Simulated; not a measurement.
The cell is a 12-atom cell of SiO2 started from a crystallographic database; cell and atoms were relaxed with r2SCAN. Space group I2_12_12_1 (No. 24), orthorhombic; conventional cell a = 4.188 Å, b = 4.546 Å, c = 15.412 Å, 12.23 Å³ an atom. Si has 4 O at 1.62–1.64 Å; Si has 4 O at 1.63–1.65 Å; O has 2 Si at 1.63–1.64 Å; O has 2 Si at 1.62 Å; O has 2 Si at 1.65 Å.

```xyz
12
Lattice="-2.0939 2.2730 7.7058 2.0939 -2.2730 7.7058 2.0939 2.2730 -7.7058" Properties=species:S:1:pos:R:3 pbc="T T T"
Si    2.0939    1.1365    4.7808
Si    0.0000    1.1365   10.6307
Si    0.0000    3.4095    0.9704
Si    0.0000    1.1365    6.7354
O     0.9990    2.6303    1.9903
O     3.1888   -0.3574    1.9903
O     0.9990    1.9156    5.7155
O     1.0949    2.6303   -1.9903
O     1.4101    0.0000    3.8529
O     0.6839    0.0000   11.5586
O     1.0470    0.3118    7.7058
O    -1.0470    1.9612    7.7058
```

The questions ask for values computed with a plane-wave code on this geometry. Spin-unpolarised throughout; all numbers are computed.

Problem. Is there a gap with r2SCAN, and of what kind?

Solution. The r2SCAN gap is indirect, 6.19 eV (k = (0.010, -0.021, 0.427) to Γ), below the direct gap of 6.24 eV at Γ.

Problem. Estimate the gap with HSE06 on 6×6×6.

Solution. HSE06 gives an indirect gap of 7.35 eV, from k = (0.010, -0.021, 0.427) to Γ; the least direct gap is 7.41 eV at Γ. The gap differs by +1.16 eV from r2SCAN's.

Problem. How does the gap change from r2SCAN to PBE0 (6×6×6)?

Solution. With PBE0 the valence top lies at k = (0.010, -0.021, 0.427) and the conduction bottom at Γ, 8.12 eV higher; the smallest vertical gap, at Γ, is 8.18 eV. The gap differs by +1.93 eV from r2SCAN's.

Problem. How strongly does the crystal screen a field with clamped ions (r2SCAN)?

Solution. The electronic dielectric tensor ε∞ is 2.51, 2.27 and 2.54 along x, y and z. Born charges, averaged over directions: Si +3.14 to +3.24, O -1.64 to -1.57 e. The program notes that the ground state's band table doesn't vouch for all the bands that the response reads.

Where an edge lies off the special points, it is a point of the mesh or the k point where a search put PBE's edge or least direct gap, reused for the other functionals, whose own edges may lie a little apart.

Coordinates of k points refer to the reciprocal vectors of the primitive cell of the runs.

PBE's own run along the path (5.47 eV) came before the search for the edges and missed one, so it isn't listed.

Run times: 7 timed runs behind this (inputs of 12 atoms) needed 58 s to 7.1 min of wall time each (median 3.2 min), on one NVIDIA H100 GPU, with 2 threads of AMD EPYC 7R13 (Zen 3). For example: r2SCAN single point, 58 s; PBE band structure, 94 s; r2SCAN relaxation, 2.4 min; PBE relaxation, 3.2 min; PBE0 single point, 3.7 min; HSE06 single point, 4.2 min. Each time covers all that its run computed. The hosts were shared, and the program was a development build.
